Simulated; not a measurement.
All cells below were computed with PBE0 (plane-wave PAW, no spin polarisation, atoms fixed as given).

**Question.** Rank them by the largest force on an atom, smallest first.
A.
CdCu2GeSe4 (420 eV, 2×2×2 mesh on the cell that ran, as a rule the primitive one, methfessel-paxton 0.0341 eV)
```
Ge Cu Se Cd
1.0
     0.00000    5.82759    0.00000
     5.82759    0.00000    0.00000
     2.91379    2.91379   -5.60298
Ge Cu Se Cd
1 2 4 1
Cartesian
  2.9138 2.9138 0.0000
  5.8276 2.9138 -2.8015
  2.9138 5.8276 -2.8015
  4.4902 4.4902 -4.1047
  1.5764 4.2512 -1.4982
  7.1650 7.1650 -4.1047
  4.2512 1.5764 -1.4982
  0.0000 0.0000 0.0000
```
B.
CaAs2Pd2 (420 eV, 3×3×3 mesh on the cell that ran, as a rule the primitive one, fermi-dirac 0.1 eV)
```
As Pd Ca
1.0
     0.00000    4.33556    0.00000
     4.33556    0.00000    0.00000
     2.16778    2.16778   -4.96785
As Pd Ca
2 2 1
Direct
  0.38600 0.38600 0.22800
  0.61400 0.61400 0.77200
  0.75000 0.25000 0.50000
  0.25000 0.75000 0.50000
  0.00000 0.00000 0.00000
```
C.
YAs (420 eV, 3×3×3 mesh on the cell that ran, as a rule the primitive one, fermi-dirac 0.1 eV)
```
Y As
1.0
     0.00000    2.91770    2.91770
     2.91770    0.00000    2.91770
     2.91770    2.91770    0.00000
Y As
1 1
Direct
  0.00000 0.00000 0.00000
  0.50000 0.50000 0.50000
```

**Answer.** C (0.00 eV/Å), A (0.28 eV/Å), B (1.41 eV/Å).

Origins: CdCu2GeSe4, a database entry at a rescaled volume; CaAs2Pd2, a known structure type with other elements, at an estimated volume; YAs, a known structure type with other elements, at an estimated volume. Caveats for one or more cells: the exchange threshold is loose for a stress; the SCF threshold is loose for a stress; hybrid functional on a coarse k mesh.

Cost: 3 timed runs behind this (inputs of 2 to 8 atoms) took 9.9 to 77 s of wall time each, on 2 threads (processor not recorded). The program was a development build.
